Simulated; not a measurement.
**CaAlSiH: a sublattice moved along a line**

Theory: DFT LDA, scalar-relativistic, plane waves, PAW. Cutoff 420 eV, Γ-centred 9×9×8 k-points, Gaussian smearing of 0.03 eV. No spin polarisation. Energies are free energies at this smearing, counted from the undisturbed cell; pressure is positive in compression.

The undisturbed cell (as given, not relaxed at this level; it stands at -3.7 GPa, and it needn't be the usual structure):

```
Ca Al Si H
1.0
     4.14328    0.00000    0.00000
    -2.07164    3.58819    0.00000
     0.00000    0.00000    4.69823
Ca Al Si H
1 1 1 1
Direct
  0.00000 0.00000 0.99992
  0.66667 0.33333 0.45711
  0.33333 0.66667 0.56589
  0.66667 0.33333 0.08378
```

Every Ca atom is moved by x along the Cartesian unit vector (0.000, 0.000, 1.000); the cell and all other atoms stay fixed.

```csv
x (Å),ΔE (meV/cell),force along x on the moved atoms (eV/Å),pressure (GPa),gap on the mesh (eV)
-0.1000,?,0.26,-3.4,?
-0.0750,6.7,0.19,-3.5,0.09
-0.0500,2.7,0.12,-3.6,0.14
-0.0250,0.5,0.05,-3.6,0.19
0.0000,0.0,-0.01,-3.7,0.24
0.0250,?,-0.08,?,0.29
0.0500,4.1,-0.15,-3.7,0.34
0.0750,?,-0.22,?,0.38
0.0875,11.6,-0.25,-3.7,0.40
0.1000,14.9,-0.29,-3.7,0.41
```

Give the withheld values.

ΔE (meV/cell) at x (Å) = -0.1000: 12.3; gap on the mesh (eV) at x (Å) = -0.1000: 0.04; ΔE (meV/cell) at x (Å) = 0.0250: 1.2; pressure (GPa) at x (Å) = 0.0250: -3.7; ΔE (meV/cell) at x (Å) = 0.0750: 8.7; pressure (GPa) at x (Å) = 0.0750: -3.7.

Cost: 9 of the runs behind this (LDA single point; inputs of 4 atoms) took 7 to 7.4 s of wall time each (median 7.3 s), on one thread (processor not recorded). The program was a development build.
